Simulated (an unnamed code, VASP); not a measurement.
**Two plane-wave programs on Mg3ZnO4**

```
CELL_PARAMETERS angstrom
4.28008 0.00000 0.00000
0.00000 4.28008 0.00000
0.00000 0.00000 4.28008
ATOMIC_POSITIONS crystal
Mg 0.00000 0.50000 0.50000
Mg 0.50000 0.00000 0.50000
Mg 0.50000 0.50000 0.00000
Zn 0.00000 0.00000 0.00000
O 0.50000 0.00000 0.00000
O 0.50000 0.50000 0.50000
O 0.00000 0.00000 0.50000
O 0.00000 0.50000 0.00000
```

The cell comes from a database or a generator and needn't be the stable form of this composition.

Alike in both runs: task single point; functional PBEsol; k mesh 6 × 6 × 6; occupations gaussian, width 0.05 eV; no spin polarisation.

|  | VASP | unnamed code |
| --- | --- | --- |
| version | VASP 6.6.1 | unnamed code |
| potentials or method | VASP PAW PBE potentials, release 64 (Mg, Zn, O) | scalar-relativistic, plane waves, PAW |
| plane-wave cutoff (eV) | 520 | 420 |
| valence electrons in the cell | 42 | 66 |

The unnamed code gave:

```
gap on the k mesh at the Fermi level (eV) : 2.03
least direct gap on the mesh (eV)         : 3.06
pressure (GPa)                            : -5.5
```

Q: Estimate VASP's values.

A: gap on the k mesh at the Fermi level (eV): 2.00; least direct gap on the mesh (eV): 3.04; pressure (GPa): -5.7.

The two sets of potentials don't hold the same shells in valence.

Caveats: the PAW data sets were made with another functional, which shifts forces and pressure a little (VASP). As with any semilocal functional, this PBEsol gap is likely too small. A k mesh can miss the band edges.

How long it took:

|  | VASP | unnamed code |
| --- | --- | --- |
| wall time | not given | 5.2 s |
| run on | 1 core | 2 threads |
| processor | Intel Xeon Platinum 8488C (Sapphire Rapids) | not recorded |
| launch command | `mpirun -np 1 vasp_std > vasp.out` | `dft run input.yaml --threads 2 --pin off --max-ram 2560MiB --backend cpu --events-out ev --progress --plain --runs-dir out` |

Each time is that of a single run on a shared host, so it is rough. A time includes anything else that the run computed. The unnamed code was a development build. These times show the scale of the cost.
